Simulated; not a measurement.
WSeS, a slab with vacuum:

```
CELL_PARAMETERS angstrom
3.24783 0.00000 0.00000
-1.62392 2.81270 0.00000
0.00000 0.00000 22.77338
ATOMIC_POSITIONS crystal
W 0.33333 0.66667 0.45132
W 0.00000 0.00000 0.15055
Se 0.00000 0.00000 0.37720
Se 0.00000 0.00000 0.52538
S 0.33333 0.66667 0.21810
S 0.33333 0.66667 0.08305
```

Base run:

| Item | Value |
| --- | --- |
| Program | unnamed code |
| Functional | LDA |
| Potentials or basis | built-in PAW |
| Cutoff | 420 eV (not typed: the program's choice for these potentials) |
| k mesh | 9 × 9 × 2 |
| Occupations | fermi-dirac, width 0.05 eV |
| Spin | no spin polarisation |

Its results: band gap on the k mesh 0.79 eV, direct; largest force 0.398 eV/Å.

Task: The run is repeated on the same cell with these changes: functional from LDA to r2SCAN; cutoff from 420 eV (not typed: the program's choice for these potentials) to 500 eV (not typed: the program's choice for these potentials). What comes out?

Result: Band gap on the k mesh 0.88 eV, direct; largest force 0.028 eV/Å.

Caveats: spin-orbit coupling is left out, which moves the levels of the heavy elements; the PAW data sets come from PBE, with cores solved anew for the run's functional, which leaves a small shift of forces and pressure.

Wall-clock times with 6 atoms in the input: LDA band structure, 72 s on 2 threads of AMD EPYC 7R13 (Zen 3); r2SCAN band structure, 79 s on 2 threads of AMD EPYC 7R43 (Zen 3). The times give a sense of scale, and aren't a controlled comparison. The hosts were shared, and the program was a development build.
